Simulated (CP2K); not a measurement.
Crystal: LiO.

```
O Li
1.0
     2.67161    0.00000    0.00000
     0.00000    2.67161    0.00000
     0.00000    0.00000    2.13188
O Li
1 1
Cartesian
  1.3358 1.3358 1.0659
  0.0000 0.0000 0.0000
```

The cell comes from a database or a generator and needn't be the stable form of this composition.

Base run:

| Property | Result |
| --- | --- |
| Program | CP2K 2026.2 |
| Functional | PBE |
| Potentials or basis | POTENTIAL_UZH O GTH-PBE-q6, Li GTH-PBE-q3; TZVP-MOLOPT-PBE-GTH basis |
| Density cutoff | 8163 eV |
| k mesh | 10 × 10 × 12 |
| Occupations | gaussian, width 0.1 eV |
| Spin | no spin polarisation |

Its results: band gap on the k mesh none (metal or under the smearing width); pressure -211.3 GPa.

Problem. The run is repeated on the same cell with these changes: functional from PBE to RPBE. What comes out?

Solution. Band gap on the k mesh none (metal or under the smearing width); pressure -207.3 GPa.

RPBE binds less tightly than PBE, so the same cell stands under more pressure.

Caveats: the pressure on the cell as given is tens of GPa; the basis of atomic orbitals isn't converged, which shifts pressures, moduli and gaps; an odd number of electrons without spin polarisation forces a metal; a magnetic or distorted state may lie lower; the potentials were made for another functional, which shifts forces and pressure (some runs).

Wall time of the runs with 2 atoms in the input: PBE single point, 28 s; RPBE single point, 34 s. They ran on one thread of AMD EPYC 9R45 (Zen 5). Launch command: `OMP_NUM_THREADS=1 cp2k.psmp -i lio_scf.inp -o lio_scf.out`. Each time covers all that its run computed. The hosts were shared, so the times are rough.
